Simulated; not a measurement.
EuAl2Ga2:

```
Eu Ga Al
1.0
    -2.13615    2.13615    5.48061
     2.13615   -2.13615    5.48061
     2.13615    2.13615   -5.48061
Eu Ga Al
1 2 2
Direct
  0.00000 0.00000 0.00000
  0.38588 0.38588 0.00000
  0.61412 0.61412 0.00000
  0.25000 0.75000 0.50000
  0.75000 0.25000 0.50000
```

The cell is a database's computed one.

Alike in all runs: program unnamed; functional PBE; potentials or basis built-in PAW; cutoff 420 eV (not typed: the program's choice for these potentials); k mesh 9 × 9 × 9; occupations fermi-dirac, width 0.05 eV.

Starts and where they ended:

```csv
start,free energy over the lowest (meV/atom),net moment (μB),site or absolute moments (μB),gap
"collinear spin, ferromagnetic start of up to 7 μB",0.0,6.99,Eu +6.77; Ga -0.01; Al -0.01,none (metal or under the smearing width)
"collinear spin, random start of up to 0.91 μB",0.0,-6.99,Eu -6.77; Ga +0.01; Al +0.01,none (metal or under the smearing width)
no spin polarisation,1376.2,-,-,none (metal or under the smearing width)
```

Allowing spin polarisation gains 1376 meV/atom. A still lower state may exist.

Caveats: without U or exact exchange the f levels are misplaced, which can close gaps and shift moments and volumes; spin-orbit coupling is left out, which moves the levels of the heavy elements (some runs).

Cost: 3 timed runs behind this (PBE single point; inputs of 5 atoms) took 12 to 29 s of wall time each, on 2 threads of Arm Neoverse V2. Launch command: `dft run input.yaml --threads 2 --pin off --max-ram 5632MiB --backend cpu --events-out ev --progress --plain --runs-dir out`. The hosts were shared, so the times are rough. The program was a development build.
